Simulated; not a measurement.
NbC: stiffness from a series of strains

```
CELL_PARAMETERS angstrom
0.00000 2.20000 2.20000
2.20000 0.00000 2.20000
2.20000 2.20000 0.00000
ATOMIC_POSITIONS crystal
Nb 0.00000 0.00000 0.00000
C 0.50000 0.50000 0.50000
```

Atoms are numbered in the order listed.

The geometry is COD entry 1011323, unchecked; take it as a test cell. It is an old determination, and later ones may differ.

Spin polarisation is left out, and whether a magnetic state lies lower isn't shown here.

Theory: DFT, PBEsol, all-electron LAPW, scalar-relativistic.

Numerical set-up: a Γ-centred 14×14×14 k mesh, Fermi–Dirac smearing of 0.05 eV, basis error target 1 meV/atom, no spin polarisation.

The strain is applied along the Cartesian axes of the cell as listed (the other components stay zero). Fractional coordinates are held (clamped ions).

σ is the change of stress from the unstrained cell, whose pressure is 11.58 GPa (positive in compression); in σ tension is positive, so slopes are stress–strain coefficients at that pressure. In a metal the k mesh adds noise.

Only quantities that a quadratic follows smoothly over the whole series are listed; rougher ones are left out.

```tsv
εxx = εyy	σzz (GPa)	σxx (GPa)
-0.0200	-5.88	-21.70
0.0000	0.00	0.00
0.0100	2.75	9.07
0.0200	5.27	17.15
```

**Question.** Fit the series and read off the stiffness at zero strain.

**Answer.** Least-squares fits y = p0 + p1 x + p2 x² to the rows give σzz (GPa): p1 = 279, p2 = -800; σxx (GPa): p1 = 971, p2 = -5600. So 2 C12 = 279 GPa and C11 + C12 = 971 GPa.

**Question.** One run, at εxx = εyy = -0.0100, is withheld. Predict its row.

**Answer.** The fits give -2.85, -10.30; the run gave -2.93, -10.19.

Cost: 5 timed runs behind this (inputs of 2 atoms) needed 12 to 29 s of wall time each (median 23 s), on one thread of AMD EPYC 9R45 (Zen 5). Launch command: `dft run input.yaml --threads 1 --pin off --max-ram 3072MiB --backend cpu --events-out ev --progress --plain --runs-dir out`. The hosts were shared, and the program was a development build.
